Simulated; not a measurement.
**Ta2O5: field gradients at two levels of theory**

Cell: an entry of the Crystallography Open Database (COD) whose atoms were relaxed with PBE, the cell held.

```cif
data_Ta2O5
_symmetry_space_group_name_H-M 'Pccm'
_symmetry_Int_Tables_number 49
_cell_length_a 3.6770
_cell_length_b 6.2170
_cell_length_c 7.7940
_cell_angle_alpha 90.000
_cell_angle_beta 90.000
_cell_angle_gamma 90.000
loop_
_atom_site_label
_atom_site_type_symbol
_atom_site_symmetry_multiplicity
_atom_site_Wyckoff_symbol
_atom_site_fract_x
_atom_site_fract_y
_atom_site_fract_z
Ta1 Ta 2 b 0.5000 0.5000 0.5000
Ta3 Ta 2 a 0.0000 0.0000 0.5000
O5 O 4 q 0.9986 0.6780 0.5000
O9 O 2 h 0.5000 0.5000 0.7500
O11 O 2 d 0.5000 0.0000 0.5000
O13 O 2 e 0.0000 0.0000 0.7500
```

One atom of each set is listed.

First run. Level of theory: DFT, PBE, plane waves and PAW, scalar-relativistic, 420 eV cutoff, Γ-centred 7×4×3 k-points, Fermi–Dirac smearing 0.02 eV.

```
site  V_zz (10²¹ V/m²)     η
 Ta1              72.4  0.74
 Ta3              47.9  0.96
  O5              6.30  0.53
  O9             -2.66  0.76
 O11              6.99  0.05
 O13             -2.36  0.22
```

Second run. The same atoms and settings, except that spin–orbit coupling is included (fully relativistic PAW files).

**Question.** Given the first result, estimate the second.

**Answer.** 

```tsv
site	V_zz	η	change of V_zz
Ta1	72.9	0.74	+0.53
Ta3	48.0	0.95	+0.13
O5	6.30	0.55	0.00
O9	-2.71	0.69	-0.05
O11	6.93	0.03	-0.06
O13	-2.39	0.17	-0.03
```

The largest change of V_zz is on Ta1, from 72.4 to 72.9. In per cent, |V_zz| changes by 0 to +1 on Ta, -1 to +2 on O (all sites that start above 0.5).

At this cell the PBE pressure is 8 GPa (principal stresses up to 16 GPa in size), so it isn't the equilibrium cell of PBE. The entry's cell may itself be off. This high-symmetry form of Ta2O5 is unstable when cold, to bending of the straight metal–oxygen–metal chains of this idealised model. The symmetry of the cell holds that distortion back, wholly or in part, and it would change the field gradients, the more the larger the distortion. With these PAW files V_zz is typically within 2 to 3 % of all-electron values, but misses above 10 % occur on Ta.
For the first run: With a gap of 0.4 eV on this mesh, the gradients can still move by some per cent as the k-mesh gets denser.
For the second run: With a gap of 0.3 eV on this mesh, the gradients can still move by some per cent as the k-mesh gets denser.

Timing: of two timed runs behind this (inputs of 14 atoms), the shorter took 17 s of wall time and the longer 69 s, on 4 threads of Arm Neoverse V1. Launch command: `dft run input.yaml --threads 4 --pin off --max-ram 8192MiB --backend cpu --events-out ev --progress --plain --runs-dir out`. The hosts were shared with other jobs. The program was a development build.
